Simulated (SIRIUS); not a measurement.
**CsH under changes of volume**

One of the cells (33.049 Å³/atom); the others are scaled copies at fixed shape and fractional positions:

```xyz
2
Lattice="0.0000 3.2091 3.2091 3.2091 0.0000 3.2091 3.2091 3.2091 0.0000" Properties=species:S:1:pos:R:3 pbc="T T T"
Cs    0.0000    0.0000    0.0000
H     3.2091    3.2091    3.2091
```

* Program: SIRIUS 7.12.0
* Functional: PBEsol
* Potentials or basis: all-electron FP-LAPW
* Cutoff: 170 eV
* Basis: apw+lo standard
* k mesh: 7 × 7 × 7
* Occupations: fermi-dirac, width 0.05 eV
* Spin: no spin polarisation

| volume (Å³/atom) | energy over the lowest point (meV/atom) | gap on the mesh (eV) |
| --- | --- | --- |
| 30.457 | 0.01 | 2.34 |
| 31.105 | 0.00 | 2.37 |
| 31.753 | 1.17 | 2.39 |
| 33.049 | ? | ? |
| 33.697 | 8.47 | 2.45 |
| 34.345 | 11.88 | 2.47 |

Problem. What does the run at 33.049 Å³/atom give?

Solution. Energy over the lowest point 5.39 meV/atom; gap on the mesh 2.43 eV.

Worked out: A Birch-Murnaghan fit of order 3 (a polynomial in V^(-2/3)) to the other rows has its minimum at 30.74 Å³/atom with B0 = V·E''(V) = 13.1 GPa (rough, since the energies scatter). It gives 5.49 meV/atom at 33.049 Å³/atom, against the run's 5.39. A straight line through the other rows of the gap, of slope 1.05 eV per unit of ln V (its deformation potential), gives 2.43 eV, against the run's 2.43.

Energies are extrapolated to zero smearing.

Caveats: spin-orbit coupling is left out, which moves the levels of the heavy elements; an odd mesh through Γ misses points on the zone boundary, where band edges often lie.

Cost: 6 timed runs behind this (PBEsol equation of state; inputs of 2 atoms) needed 45 to 49 s of wall time each (median 46 s), on one thread of Arm Neoverse V2. The hosts were shared, so the times are rough.
